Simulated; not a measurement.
MnBr2:

```xyz
3
Lattice="3.8200 0.0000 0.0000 -1.9100 3.3082 0.0000 0.0000 0.0000 6.1900" Properties=species:S:1:pos:R:3 pbc="T T T"
Br    1.9100    1.1027    4.6425
Br    0.0000    2.2055    1.5475
Mn    0.0000    0.0000    0.0000
```

Base run:

```yaml
Program: an electronic-structure code
Functional: PBEsol
Potentials_or_basis: built-in PAW
Cutoff: "420 eV (not typed: the program's choice for these potentials)"
k_mesh: 8 × 8 × 5
Occupations: fermi-dirac, width 0.05 eV
Spin: collinear spin, ferromagnetic start
Starting_moments: "[0.0, 0.0, 4.0] μB"
Hubbard_terms: Mn d U = 4 eV
```

Its results: band gap on the k mesh 3.18 eV, indirect (least direct gap 3.32 eV); pressure 0.4 GPa; net moment 5.00 μB per cell; site moments Br +0.06; Mn +4.55 μB; largest force 0.174 eV/Å.

**Question.** The run is repeated on the same cell with these changes: hubbard terms from Mn d U = 4 eV to none; hubbard projectors from ortho-atomic (the default) to none. What comes out?

**Answer.** Band gap on the k mesh 1.36 eV, indirect (least direct gap 1.43 eV); pressure -1.4 GPa; net moment 5.00 μB per cell; site moments Br +0.11; Mn +4.42 μB; largest force 0.399 eV/Å.

The U term pushes filled and empty states of the shell apart.

Caveats: the cell's inner coordinates are idealised or old, which leaves forces on the atoms; this functional lacks dispersion, which binds the layers, so the pressure and a relaxed spacing across them are unreliable; the PAW data sets come from PBE, with cores solved anew for the run's functional, which leaves a small shift of forces and pressure; the magnetic or orbital state may not be the lowest (some runs).

Wall times with 3 atoms in the input: PBEsol band structure, 16 s; PBEsol+U band structure, 18 s. They ran on 2 threads of Arm Neoverse V1. Launch command: `dft run input.yaml --threads 2 --pin off --max-ram 5632MiB --backend cpu --events-out ev --progress --plain --runs-dir out`. This isn't a like-for-like benchmark. The hosts were shared, and the program was a development build.
